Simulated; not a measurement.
# CaCO$_{3}$ in the program, settings compared

The command:

```bash
dft run input.yaml --threads 1 --pin off --max-ram 2560MiB --backend cpu --events-out ev --progress --plain --runs-dir out
```

input.yaml:

```yaml
crystal:
  lattice:
    - [2.50567568, 1.44665165, 5.79892424]
    - [-2.50567568, 1.44665165, 5.79892424]
    - [0.0, -2.89330331, 5.79892424]
  atoms:
    - { symbol: Ca, position: [0.0, 0.0, 0.0] }
    - { symbol: Ca, position: [0.5, 0.5, 0.5] }
    - { symbol: C, position: [0.25, 0.25, 0.25] }
    - { symbol: C, position: [0.75, 0.75, 0.75] }
    - { symbol: O, position: [0.508, 0.992, 0.25] }
    - { symbol: O, position: [0.25, 0.508, 0.992] }
    - { symbol: O, position: [0.992, 0.25, 0.508] }
    - { symbol: O, position: [0.492, 0.008, 0.75] }
    - { symbol: O, position: [0.75, 0.492, 0.008] }
    - { symbol: O, position: [0.008, 0.75, 0.492] }
  symmetry: { tolerance: 0.0003 }
kpoints:
  mp_grid: { grid: [4, 4, 4], shift: [0, 0, 0] }
magnetization:
  spin_polarized: false
scf:
  occupations: { method: fermi_dirac }
hamiltonian:
  pseudopotentials: { kind: paw }
  xc: pbesol
basis:
  ecutwfc: 420
output:
  forces: true
  stress: true
  eigenvalues: true
```

Origin of the cell: a database entry, scaled a little.

The smearing width isn't typed, so it takes its default of 0.1 eV.

Output of this run (shortened):

```
SCF iter   1: F=—  HF=-7454.001617 eV  Δρ=1.09e-2  dr2=1.15e-1
SCF iter   2: F=—  HF=-7453.972223 eV  Δρ=2.26e-3  dr2=4.84e-3  defer=2
SCF iter   3: F=—  HF=-7453.972173 eV  Δρ=9.31e-4  dr2=9.27e-4  defer=1
SCF iter   4: F=—  HF=-7453.972460 eV  Δρ=2.53e-4  dr2=5.68e-5  defer=1
SCF iter   5: F=—  HF=-7453.972401 eV  Δρ=4.18e-5  dr2=1.85e-6  defer=1
SCF iter   6: F=—  HF=-7453.972405 eV  Δρ=1.07e-5  dr2=1.07e-7  defer=1
SCF iter   7: F=-7453.972405 eV  HF=-7453.972405 eV  Δρ=1.85e-6  dr2=3.93e-9
SCF 1 converged in 7 iterations: F = -7453.972405 eV  dr2 = 3.93e-9
SCF converged after 7 iterations
Free energy (F): -7453.972405 eV
Harris-Foulkes:  -7453.972405 eV  (|F-HF|=3.12e-9)
Internal energy: -7453.972405 eV  (E = F + TS)
E sigma→0 (E₀):  -7453.972405 eV
Fermi energy:    6.935426 eV
--- Per-component energies (eV) ---
  E_band       = -461.550148
  E_kinetic    = 1787.736412
  E_local      = -4188.080273  (includes V_loc(G=0)·N_el)
  E_nonlocal   = 473.696949
  E_hartree    = 1420.953055
  E_xc         = -801.713873
  E_vxc        = -1016.704191  (∫ρ·V_xc dr)
  E_paw        = -2780.622621  (= ΣΔE_a)
  E_vpaw       = -360.122958  (= ΣTr[D̂ρ^β])
  E_aug_tail   = 0.014973  (compensation charges beyond the density's cutoff)
  E_ewald      = -3366.448544
  E_core_change = 0.491517  (= ΣΔE_core)
  E_smearing   = -0.000000  (= −TS)
  Σ components = -7453.972405   (vs F -7453.972405, Δ=0.00e0)
--- Forces (eV/Å), atoms counted from 1 ---
  atom   1  Ca    -0.000000     0.000000    -0.000000
  atom   2  Ca     0.000000     0.000000     0.000000
  atom   3  C     -0.000000     0.000000     0.000000
[… 2 lines left out …]
  atom   6  O      0.007212    -0.012491    -0.000000
  atom   7  O      0.007212     0.012491     0.000000
  atom   8  O      0.014423     0.000000     0.000000
  atom   9  O     -0.007212     0.012491     0.000000
  atom  10  O     -0.007212    -0.012491    -0.000000
  max |Σ_I F_I| component: 5.20e-18 eV/Å
--- Stress (GPa, compression-positive) ---
       -2.360221       0.000000       0.000000
        0.000000      -2.360221       0.000000
        0.000000       0.000000      -2.839837
  P = ⅓ Tr σ = -2.5201 GPa (-25.201 kbar)
```

The same input was run again with these changes:

1. `basis.ecutwfc` 420 → "350 eV"
2. `scf.initial_density.chi_scale` default → 0.0; `scf.occupations.method` fermi_dirac → tetrahedron_uncorrected; `basis.ecutrho_ratio` default → 12
3. `hamiltonian.dispersion` default → d3bj; `basis.ecutwfc` 420 → "250 eV"
4. `hamiltonian.dispersion` default → d3bj

```
 run        end  SCF iterations  P (GPa)  max force component (eV/Å)  moment (μB)  ΔE(σ→0) (meV/atom)
base  converged               7    -2.52                       0.014            –                   0
   1  converged               7    -2.26                       0.071            –               60.20
   2  converged               8    -2.52                       0.014            –                0.00
   3  converged               7    -1.06                       0.218            –                   –
   4  converged               7    -3.92                       0.014            –                   –
```

Energies are compared only where functional, datasets, charge and starting cell are the same.

Not properties of the system: run 1 (too coarse or loose: `basis.ecutwfc` = "350 eV"), run 3 (too coarse or loose: `basis.ecutwfc` = "250 eV").

Run 1: the cutoff lies below the datasets' advice.
Run 3: the cutoff lies below the datasets' advice.

Time of the base run: 4.1 s on 1 thread of Arm Neoverse V1 (shared host), peak memory 0.4 GiB, from the program's own first density.
